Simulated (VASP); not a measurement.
AlIr under changes of volume

One of the cells (13.695 Å³/atom); the others are scaled copies at fixed shape and fractional positions:

```xyz
2
Lattice="3.0144 0.0000 0.0000 0.0000 3.0144 0.0000 0.0000 0.0000 3.0144" Properties=species:S:1:pos:R:3 pbc="T T T"
Ir    1.5072    1.5072    1.5072
Al    0.0000    0.0000    0.0000
```

The cell comes from a database or a generator and needn't be the stable form of this composition.

- Program: VASP 6.6.1
- Functional: PBE
- Potentials or basis: VASP PAW PBE potentials, release 64 (Ir, Al)
- Cutoff: 520 eV
- k mesh: 9 × 9 × 9
- Occupations: fermi-dirac, width 0.05 eV
- Spin: no spin polarisation

| volume (Å³/atom) | energy over the lowest point (meV/atom) | pressure (GPa) |
| --- | --- | --- |
| 12.621 | ? | ? |
| 12.890 | 39.60 | 16.4 |
| 13.158 | 17.23 | 10.4 |
| 13.695 | 0.00 | 0.3 |
| 13.964 | 3.24 | -4.0 |
| 14.232 | 13.28 | -7.9 |

What does the run at 12.621 Å³/atom give?

Energy over the lowest point 72.59 meV/atom; pressure 23.1 GPa.

Worked out: A Birch-Murnaghan fit of order 3 (a polynomial in V^(-2/3)) to the other rows has its minimum at 13.71 Å³/atom with B0 = V·E''(V) = 230 GPa and B' = 4.8. It gives 72.75 meV/atom at 12.621 Å³/atom, against the run's 72.59, and -dE/dV = 23.2 GPa, against 23.1.

Energies are extrapolated to zero smearing.

Time and hardware: 6 timed runs behind this (PBE equation of state; inputs of 2 atoms) needed 15 to 22 s of wall time each (median 19 s), on one MPI rank of AMD EPYC 7R43 (Zen 3). Launch command: `mpirun -np 1 vasp_std > vasp.out`. The hosts were shared with other jobs, which can slow a run.
